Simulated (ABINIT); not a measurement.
Write the native input for ABINIT 10.8.3 (patched build) that does the following.

| Quantity | Value |
| --- | --- |
| Task | band structure |
| Functional | HCTH407 |
| Potentials or basis | JTH PAW PBE v2.0 |
| Cutoff | 544 eV |
| k mesh | 8 × 8 × 8 |
| Occupations | fermi-dirac, width 0.05 eV |
| Spin | no spin polarisation |
| Fine-grid cutoff | 1088.46 eV |
| Exchange and correlation inside the PAW spheres | full angular mesh (pawxcdev 0, this build's default; the released program takes 1) |

HgS:

```
Hg S
1.0
     0.00000    2.92585    2.92585
     2.92585    0.00000    2.92585
     2.92585    2.92585    0.00000
Hg S
1 1
Direct
  0.00000 0.00000 0.00000
  0.75000 0.75000 0.75000
```

Measurements of this composition are mostly on another form, of space group No. 152.

One way to write it, as run:

run.abi

```
ndtset 2

pp_dirpath "./"
pseudos "Hg.GGA_PBE-JTH.xml, S.GGA_PBE-JTH.xml"

acell 3*1.0
rprim
     0.0000000000     5.5290551817     5.5290551817
     5.5290551817     0.0000000000     5.5290551817
     5.5290551817     5.5290551817     0.0000000000
ntypat 2
znucl 80 16
natom 2
typat 1 2
xcart
     0.0000000000     0.0000000000     0.0000000000
     8.2935827726     8.2935827726     8.2935827726

ecut 20.0
pawecutdg 40.0

ixc 27

occopt 3
tsmear 0.00183747

nstep 100

iomode 3
prtwf 0
prteig 0
prtebands 0
prtden1 1
prtvha1 1
prtvclmb1 1
prtpot1 1

kptopt1 1
ngkpt1 8 8 8
nshiftk1 1
shiftk1 0.0 0.0 0.0
nband1 13
tolvrs1 1.0e-9

iscf2 -2
getden2 1
nband2 17
nbdbuf2 2
tolwfr2 1.0e-12
kptopt2 -9
ndivsm2 5
prteig2 1
prtvol2 -3
kptbounds2
     0.0000000000     0.0000000000     0.0000000000
     0.5000000000     0.0000000000     0.5000000000
     0.5000000000     0.2500000000     0.7500000000
     0.3750000000     0.3750000000     0.7500000000
     0.0000000000     0.0000000000     0.0000000000
     0.5000000000     0.5000000000     0.5000000000
     0.6250000000     0.2500000000     0.6250000000
     0.5000000000     0.2500000000     0.7500000000
     0.5000000000     0.5000000000     0.5000000000
     0.3750000000     0.3750000000     0.7500000000
```

Potentials or basis: JTH PAW PBE v2.0.

Run with:

```bash
$ abinit run.abi > log 2>&1
```

Results of the run:

The pressure is 6.1 GPa, the band gap on the k mesh is none (metal or under the smearing width) and the valence electrons inside the program's atomic spheres are Hg 10.05; S 3.59.

Caveat: the PAW data sets were made with another functional, which shifts forces and pressure a little; spin-orbit coupling is left out, which moves the levels of the heavy elements.

Run time: 87 s on 1 thread of Intel(R) Xeon(R) 6975P-C (Granite Rapids), with other jobs on the host, peak memory 0.14 GiB.
